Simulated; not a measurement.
# NiS (P6_3/mmc): equation of state

Aim: the bulk modulus of NiS (P6_3/mmc) from energies at several volumes around the relaxed one, with shape and atoms relaxed at each.

Method: DFT PBE, scalar-relativistic, plane waves, PAW.

Spin polarisation is switched off on purpose; where the compound carries moments, volume, stiffness and gap are then not the real material's.

**What is known from experiment.**

NiS, hexagonal NiAs-type phase

Q: Which phase is meant, and what is its c axis?
A: The NiAs-type form (P6₃/mmc), which is metastable at room temperature, where millerite is the stable form. A value quoted from earlier work gives c = 5.351 Å at room temperature, in the metallic state [1]. Cooling into the antiferromagnetic state lengthens c by about 1% [2], so a calculation for that state should not be judged against the room-temperature cell.

Q: When does the metal become a nonmetal?
A: At 246 K in polycrystalline Ni₀.₉₉₅S and 161 K in Ni₀.₉₈S [2]. Nickel vacancies lower the transition sharply; the two compositions were themselves estimated from these temperatures, using an earlier diagram [2]. Antiferromagnetic order sets in at the transition, according to earlier work cited there [2].

Q: How large is the gap?
A: Below the transition, the optical conductivity of both vacancy-containing samples has its onset near 0.15 eV, with a small Drude-like rise remaining at lower energy [2]. This is an onset read from the spectrum, not the gap of a stoichiometric crystal. The source treats it as a charge-transfer gap [2].

Q: Where do the valence and conduction states lie?
A: In the metallic phase, X-ray photoemission from polycrystalline NiS shows mainly Ni 3d states about 1.3 eV below the Fermi level, S 3p states near 4 eV and a further structure near 7 eV that the source's band calculation lacks [1]. Inverse photoemission places an empty e_g peak about 0.7 eV above the Fermi level [1]. Resolution is about 0.8 eV [1].

Q: And the core levels?
A: The Ni 2p₃/₂ and 2p₁/₂ binding energies are 853.4 and 870.7 eV, both with pronounced satellites [1]. These energies include relaxation around the core hole, which ground-state eigenvalues omit.

Sources

[1] "Electronic structure of NiS_{1-x}Se_x" (2000, arXiv:cond-mat/0004254)
[2] "Optical study of the metal-nonmetal transition in NiS" (1998, arXiv:cond-mat/9811329)

This is context; the session makes no direct comparison.

## (1) Starting point

The structure is hexagonal, space group P6_3/mmc (No. 194). The conventional cell has a = 3.449 Å, b = 3.449 Å, c = 5.194 Å, α = 90.00°, β = 90.00°, γ = 120.00°. Around Ni (site symmetry -3m) lie 6 S at 2.38 Å and 2 Ni at 2.60 Å. S (site symmetry -6m2) has 6 Ni at 2.38 Å as nearest neighbours.

As a file:

```cif
data_structure
_symmetry_space_group_name_H-M 'P 1'
_symmetry_Int_Tables_number 1
_cell_length_a 3.4488
_cell_length_b 3.4488
_cell_length_c 5.1938
_cell_angle_alpha 90.000
_cell_angle_beta 90.000
_cell_angle_gamma 120.000
_cell_volume 53.50
loop_
_atom_site_label
_atom_site_type_symbol
_atom_site_fract_x
_atom_site_fract_y
_atom_site_fract_z
_atom_site_occupancy
Ni1 Ni 0.00000 0.00000 0.00000 1
Ni2 Ni 0.00000 0.00000 0.50000 1
S1 S 0.33333 0.66667 0.25000 1
S2 S 0.66667 0.33333 0.75000 1
```

An earlier run at PBE left this cell at 13.375 Å³/atom and 0.01 GPa (12×12×6 mesh).

Volume factors to run: 0.980, 1.020, 0.960, 1.040.

## (2) Scaling the volume by 0.980

File input.yaml:

```yaml
crystal:
  lattice:
    - [3.4256957659, 0.0, 0.0]
    - [-1.712847883, 2.9667395589, 0.0]
    - [0.0, 0.0, 5.1589056094]
  atoms:
    - { symbol: Ni, position: [0.0, 0.0, 0.0] }
    - { symbol: Ni, position: [0.0, 0.0, 0.5] }
    - { symbol: S, position: [0.3333333333, 0.6666666667, 0.25] }
    - { symbol: S, position: [0.6666666667, 0.3333333333, 0.75] }
basis:
  ecutwfc: 420
  ecutrho_ratio: 4
kpoints:
  mp_grid: { grid: [12, 12, 6] }
hamiltonian:
  xc: pbe
scf:
  occupations: { method: gaussian, width: 0.05 }
output:
  forces: true
  stress: true
  eigenvalues: true
relax:
  f_tol: 0.01
  max_steps: 40
  cell: { stress_tol: 0.1, fix: [volume] }
```

Started as:

```bash
dft run input.yaml --threads 1 --pin off --max-ram 2560MiB --backend cpu --events-out ev --progress --plain --runs-dir out
```

What it wrote, shortened:

```text
Warning: RAYON_NUM_THREADS=1 ignored (pool sized by the plan → 1); use --threads N
[...]
Pseudopotentials: kind: paw
Pseudopotential: Ni, paw, valence charge 18, recommended cutoff 420 eV (normal), Ni.paw
Pseudopotential: S, paw, valence charge 6, recommended cutoff 420 eV (normal), S.paw
Functional definition: PBE
[...]
Crystal: 4 atoms, lattice volume = 52.431 Å³
Basis set: ecut = 420 eV, 1037 PW (Γ), exchange–correlation on 48×48×72 points (8 copies of the dense FFT grid, shifted against one another)
Bands: 29, of which v1, the nominal top of the filled ones, is band 24 counted from 1 (23 counted from 0)
Symmetry: 24 space group operations
Space group: P63/mmc (ITA 194), of the structure as read, at distance tolerance 3.7e-5 Å
k-points: 76 of 864
[...]
SCF iter   1: F=—  HF=-13484.653134 eV  |F-HF|=—  |Δ(HF+E_count)|=         —  Δρ=6.29e-3  dr2=5.62e-3  ethr=1.77e-3  ⟨swp⟩=5.2  Hψ=8941  notcnv=0
[...]
relax step   1: F+E_penalty+E_count = -13484.65180124 eV  Δ(F+E_penalty+E_count) = +0.000e0 eV  max|allowed force component| = 1.388e-16 eV/Å  Δτ_max = 0.0000 Å  P = +2.900 GPa  Ω = 52.431 Å³  fix = [volume]  reactions: volume +2.900 GPa  (7 SCF iters, dr2 threshold 1.00e-7 eV, accepted)
[...]
relax step   2: F+E_penalty+E_count = -13484.65180125 eV  Δ(F+E_penalty+E_count) = -8.587e-9 eV  max|allowed force component| = 1.064e-16 eV/Å  Δτ_max = 0.0000 Å  P = +2.900 GPa  Ω = 52.431 Å³  fix = [volume]  reactions: volume +2.900 GPa  stress off target by 7.40e-3 GPa on what of the [...]
SCF converged after 6 iterations
Free energy (F): -13484.651801 eV
[...]
E sigma→0 (E₀):  -13484.650233 eV
Entropy (-TS):   -0.003137 eV (-0.784 meV/atom)
Fermi energy:    13.641883 eV
[...]
--- Forces (eV/Å), atoms counted from 1 ---
  atom   1  Ni    -0.00000000     0.00000000    -0.00000000
  atom   2  Ni    -0.00000000    -0.00000000     0.00000000
  atom   3  S      0.00000000     0.00000000     0.00000000
  atom   4  S     -0.00000000    -0.00000000     0.00000000
[...]
--- Stress (GPa, compression-positive) ---
        2.903638      -0.000000       0.000000
        0.000000       2.903638       0.000000
        0.000000       0.000000       2.892531
  P = ⅓ Tr σ = 2.8999 GPa (28.999 kbar)
--- Band table (eV; the first three rows and the last of 76) ---
[...]
--- Relaxed structure (1 steps of the walk, 1 accepted, 1 SCFs on fresh bases) ---
  F+E_penalty+E_count = -13484.65180125 eV   max|allowed force component| = 1.064e-16 eV/Å   (the final SCF, on the basis selected at the relaxed cell)
  cell:  # Å, volume = 52.4307 Å³
    - [3.4256957658964264, 2.8867584234849472e-11, 0.0]
    - [-1.7128478829732132, 2.966739558888661, 0.0]
    - [0.0, 0.0, 5.1589056094]
  atoms:
    - { symbol: Ni, position: [0.0, 0.0, 0.0] }
    - { symbol: Ni, position: [0.0, 0.0, 0.49999999999999994] }
    - { symbol: S, position: [0.3333333333333333, 0.6666666666666666, 0.24999999999999997] }
    - { symbol: S, position: [0.6666666666666666, 0.3333333333333333, 0.7499999999999999] }
```

It took 12 s on 1 thread of Arm Neoverse V2, shared host; peak memory 0.45 GiB.

Relaxation path:

| step | energy from step 1 (meV/atom) | largest force component (eV/Å) | pressure (GPa) | volume (Å³/atom) |
| --- | --- | --- | --- | --- |
| 1 | 0.0 | 0.000 | 2.90 | 13.108 |
| 2 | 0.0 | 0.000 | 2.90 | 13.108 |

Step 1 is the start. Step 2 repeats the geometry before it on a plane-wave basis chosen anew for the final cell, which leaves the energy as it was. The run keeps the 24 symmetry operations that it found, so it can't reach a distortion that breaks them.

In short: volume 13.108 Å³/atom, pressure 2.90 GPa, a metal on this mesh.

## (3) At 1.020 of the relaxed volume

Changes to input.yaml since step 2:

```diff
@@ -2,5 +2,5 @@
   lattice:
-    - [3.4256957659, 0.0, 0.0]
-    - [-1.712847883, 2.9667395589, 0.0]
-    - [0.0, 0.0, 5.1589056094]
+    - [3.471683747, 0.0, 0.0]
+    - [-1.7358418735, 3.0065663188, 0.0]
+    - [0.0, 0.0, 5.2281609285]
   atoms:
```

Started as:

```bash
dft run input.yaml --threads 1 --pin off --max-ram 2560MiB --backend cpu --events-out ev --progress --plain --runs-dir out
```

What it wrote, shortened:

```text
Warning: RAYON_NUM_THREADS=1 ignored (pool sized by the plan → 1); use --threads N
[...]
Pseudopotentials: kind: paw
Pseudopotential: Ni, paw, valence charge 18, recommended cutoff 420 eV (normal), Ni.paw
Pseudopotential: S, paw, valence charge 6, recommended cutoff 420 eV (normal), S.paw
Functional definition: PBE
[...]
Crystal: 4 atoms, lattice volume = 54.571 Å³
Basis set: ecut = 420 eV, 1091 PW (Γ), exchange–correlation on 48×48×72 points (8 copies of the dense FFT grid, shifted against one another)
Bands: 29, of which v1, the nominal top of the filled ones, is band 24 counted from 1 (23 counted from 0)
Symmetry: 24 space group operations
Space group: P63/mmc (ITA 194), of the structure as read, at distance tolerance 3.8e-5 Å
k-points: 76 of 864
[...]
SCF iter   1: F=—  HF=-13484.653532 eV  |F-HF|=—  |Δ(HF+E_count)|=         —  Δρ=5.82e-3  dr2=5.88e-3  ethr=1.77e-3  ⟨swp⟩=5.2  Hψ=8936  notcnv=0
[...]
  atom   3  S      0.00000000    -0.00000000    -0.00000000
  atom   4  S     -0.00000000     0.00000000     0.00000000
[...]
--- Stress (GPa, compression-positive) ---
       -2.583316       0.000000       0.000000
        0.000000      -2.583316      -0.000000
        0.000000      -0.000000      -2.549924
  P = ⅓ Tr σ = -2.5722 GPa (-25.722 kbar)
--- Band table (eV; the first three rows and the last of 76) ---
[...]
--- Relaxed structure (1 steps of the walk, 1 accepted, 1 SCFs on fresh bases) ---
  F+E_penalty+E_count = -13484.65259040 eV   max|allowed force component| = 6.361e-17 eV/Å   (the final SCF, on the basis selected at the relaxed cell)
  cell:  # Å, volume = 54.5707 Å³
    - [3.4716837469956423, 0.0, 0.0]
    - [-1.7358418734978212, 3.006566318803774, 0.0]
    - [0.0, 0.0, 5.2281609285]
  atoms:
    - { symbol: Ni, position: [0.0, 0.0, 0.0] }
    - { symbol: Ni, position: [0.0, 0.0, 0.5] }
    - { symbol: S, position: [0.3333333333333333, 0.6666666666666666, 0.25] }
    - { symbol: S, position: [0.6666666666666666, 0.3333333333333333, 0.7500000000000001] }
```

It took 14 s on 1 thread of Arm Neoverse V2, shared host; peak memory 0.45 GiB.

Step by step:

| step | energy from step 1 (meV/atom) | largest force component (eV/Å) | pressure (GPa) | volume (Å³/atom) |
| --- | --- | --- | --- | --- |
| 1 | 0.0 | 0.000 | -2.57 | 13.643 |
| 2 | 0.0 | 0.000 | -2.57 | 13.643 |

Step 1 is the start. Step 2 repeats the geometry before it on a plane-wave basis chosen anew for the final cell, which leaves the energy as it was. The run keeps the 24 symmetry operations that it found, so it can't reach a distortion that breaks them.

In short: volume 13.643 Å³/atom, pressure -2.57 GPa, metallic.

## (4) At 0.960 of the relaxed volume

Changes to input.yaml since step 3:

```diff
@@ -2,5 +2,5 @@
   lattice:
-    - [3.471683747, 0.0, 0.0]
-    - [-1.7358418735, 3.0065663188, 0.0]
-    - [0.0, 0.0, 5.2281609285]
+    - [3.4022313599, 0.0, 0.0]
+    - [-1.70111568, 2.9464187872, 0.0]
+    - [0.0, 0.0, 5.1235695305]
   atoms:
```

Started as:

```bash
dft run input.yaml --threads 1 --pin off --max-ram 2560MiB --backend cpu --events-out ev --progress --plain --runs-dir out
```

What it wrote, shortened:

```text
Warning: RAYON_NUM_THREADS=1 ignored (pool sized by the plan → 1); use --threads N
[...]
Pseudopotentials: kind: paw
Pseudopotential: Ni, paw, valence charge 18, recommended cutoff 420 eV (normal), Ni.paw
Pseudopotential: S, paw, valence charge 6, recommended cutoff 420 eV (normal), S.paw
Functional definition: PBE
[...]
Crystal: 4 atoms, lattice volume = 51.361 Å³
Basis set: ecut = 420 eV, 1001 PW (Γ), exchange–correlation on 48×48×72 points (8 copies of the dense FFT grid, shifted against one another)
Bands: 29, of which v1, the nominal top of the filled ones, is band 24 counted from 1 (23 counted from 0)
Symmetry: 24 space group operations
Space group: P63/mmc (ITA 194), of the structure as read, at distance tolerance 3.7e-5 Å
k-points: 76 of 864
[...]
SCF iter   1: F=—  HF=-13484.623433 eV  |F-HF|=—  |Δ(HF+E_count)|=         —  Δρ=6.59e-3  dr2=5.62e-3  ethr=1.77e-3  ⟨swp⟩=5.2  Hψ=8947  notcnv=0
[...]
  atom   3  S     -0.00000000    -0.00000000    -0.00000000
  atom   4  S      0.00000000     0.00000000     0.00000000
[...]
--- Stress (GPa, compression-positive) ---
        6.155745       0.000000      -0.000000
        0.000000       6.155745       0.000000
        0.000000       0.000000       6.118106
  P = ⅓ Tr σ = 6.1432 GPa (61.432 kbar)
--- Band table (eV; the first three rows and the last of 76) ---
[...]
--- Relaxed structure (1 steps of the walk, 1 accepted, 1 SCFs on fresh bases) ---
  F+E_penalty+E_count = -13484.62182243 eV   max|allowed force component| = 1.272e-16 eV/Å   (the final SCF, on the basis selected at the relaxed cell)
  cell:  # Å, volume = 51.3607 Å³
    - [3.402231359885291, 2.8867573965432925e-11, 0.0]
    - [-1.7011156799676452, 2.9464187871983047, 0.0]
    - [0.0, 0.0, 5.1235695305]
  atoms:
    - { symbol: Ni, position: [0.0, 0.0, 0.0] }
    - { symbol: Ni, position: [0.0, 0.0, 0.5] }
    - { symbol: S, position: [0.3333333333333333, 0.6666666666666666, 0.25] }
    - { symbol: S, position: [0.6666666666666666, 0.3333333333333333, 0.7500000000000001] }
```

It took 13 s on 1 thread of Arm Neoverse V2, shared host; peak memory 0.44 GiB.

How the relaxation went:

| step | energy from step 1 (meV/atom) | largest force component (eV/Å) | pressure (GPa) | volume (Å³/atom) |
| --- | --- | --- | --- | --- |
| 1 | 0.0 | 0.000 | 6.14 | 12.840 |
| 2 | 0.0 | 0.000 | 6.14 | 12.840 |

Step 1 is the start. Step 2 repeats the geometry before it on a plane-wave basis chosen anew for the final cell, which leaves the energy as it was. The run keeps the 24 symmetry operations that it found, so it can't reach a distortion that breaks them.

Result: volume 12.840 Å³/atom, pressure 6.14 GPa, no gap.

## (5) Volume × 1.040

Changes to input.yaml since step 4:

```diff
@@ -2,5 +2,5 @@
   lattice:
-    - [3.4022313599, 0.0, 0.0]
-    - [-1.70111568, 2.9464187872, 0.0]
-    - [0.0, 0.0, 5.1235695305]
+    - [3.4942277797, 0.0, 0.0]
+    - [-1.7471138898, 3.0260900238, 0.0]
+    - [0.0, 0.0, 5.2621109768]
   atoms:
```

Started as:

```bash
dft run input.yaml --threads 1 --pin off --max-ram 2560MiB --backend cpu --events-out ev --progress --plain --runs-dir out
```

What it wrote, shortened:

```text
Warning: RAYON_NUM_THREADS=1 ignored (pool sized by the plan → 1); use --threads N
[...]
Pseudopotentials: kind: paw
Pseudopotential: Ni, paw, valence charge 18, recommended cutoff 420 eV (normal), Ni.paw
Pseudopotential: S, paw, valence charge 6, recommended cutoff 420 eV (normal), S.paw
Functional definition: PBE
[...]
Crystal: 4 atoms, lattice volume = 55.641 Å³
Basis set: ecut = 420 eV, 1103 PW (Γ), exchange–correlation on 48×48×72 points (8 copies of the dense FFT grid, shifted against one another)
Bands: 29, of which v1, the nominal top of the filled ones, is band 24 counted from 1 (23 counted from 0)
Symmetry: 24 space group operations
Space group: P63/mmc (ITA 194), of the structure as read, at distance tolerance 3.8e-5 Å
k-points: 76 of 864
[...]
SCF iter   1: F=—  HF=-13484.628455 eV  |F-HF|=—  |Δ(HF+E_count)|=         —  Δρ=5.68e-3  dr2=6.20e-3  ethr=1.77e-3  ⟨swp⟩=5.2  Hψ=8939  notcnv=0
[...]
  atom   3  S      0.00000000     0.00000000     0.00000000
  atom   4  S     -0.00000000    -0.00000000     0.00000000
[...]
--- Stress (GPa, compression-positive) ---
       -4.890340       0.000000       0.000000
        0.000000      -4.890340       0.000000
        0.000000       0.000000      -4.837115
  P = ⅓ Tr σ = -4.8726 GPa (-48.726 kbar)
--- Band table (eV; the first three rows and the last of 76) ---
[...]
--- Relaxed structure (1 steps of the walk, 1 accepted, 1 SCFs on fresh bases) ---
  F+E_penalty+E_count = -13484.62758368 eV   max|allowed force component| = 6.014e-17 eV/Å   (the final SCF, on the basis selected at the relaxed cell)
  cell:  # Å, volume = 55.6408 Å³
    - [3.494227779682971, -2.8867434714129407e-11, 0.0]
    - [-1.7471138898164855, 3.0260900238291812, 0.0]
    - [0.0, 0.0, 5.2621109768]
  atoms:
    - { symbol: Ni, position: [0.0, 0.0, 0.0] }
    - { symbol: Ni, position: [0.0, 0.0, 0.5] }
    - { symbol: S, position: [0.3333333333333333, 0.6666666666666666, 0.25] }
    - { symbol: S, position: [0.6666666666666666, 0.33333333333333326, 0.75] }
```

Wall time 14 s (1 thread of Arm Neoverse V2, shared host); peak memory 0.45 GiB.

How the relaxation went:

| step | energy from step 1 (meV/atom) | largest force component (eV/Å) | pressure (GPa) | volume (Å³/atom) |
| --- | --- | --- | --- | --- |
| 1 | 0.0 | 0.000 | -4.87 | 13.910 |
| 2 | 0.0 | 0.000 | -4.87 | 13.910 |

Step 1 is the start. Step 2 repeats the geometry before it on a plane-wave basis chosen anew for the final cell, which leaves the energy as it was.

This gives: volume 13.910 Å³/atom, pressure -4.87 GPa, no gap.

## (6) Energy and pressure against volume

Energies have the smearing extrapolated to zero and count from the lowest point.

| volume (Å³/atom) | energy (meV/atom) | pressure (GPa) | gap (eV) |
| --- | --- | --- | --- |
| 12.840 | 9.82 | 6.14 | metal |
| 13.108 | 2.35 | 2.90 | metal |
| 13.375 | 0.00 | 0.01 | metal |
| 13.643 | 2.21 | -2.57 | metal |
| 13.910 | 8.48 | -4.87 | metal |

volume (Å³/atom), energy (meV/atom) and a bar:
```
    12.84        9.8 ##############################
    13.11        2.4 #######
    13.38        0.0 
    13.64        2.2 #######
    13.91        8.5 ##########################
```

## (7) Results

| quantity | value |
| --- | --- |
| V0 | 13.374 Å³/atom |
| B0 | 136 GPa |
| B0′ | 4.7 |
| scatter of the fit | 0.000 meV/atom |

The fitted minimum lies at 13.37 Å³/atom, and the bulk modulus is 136 GPa. One per cent of compression takes about 1.4 GPa. These are values at 0 K without zero-point motion. Spin polarisation wasn't allowed in this run.
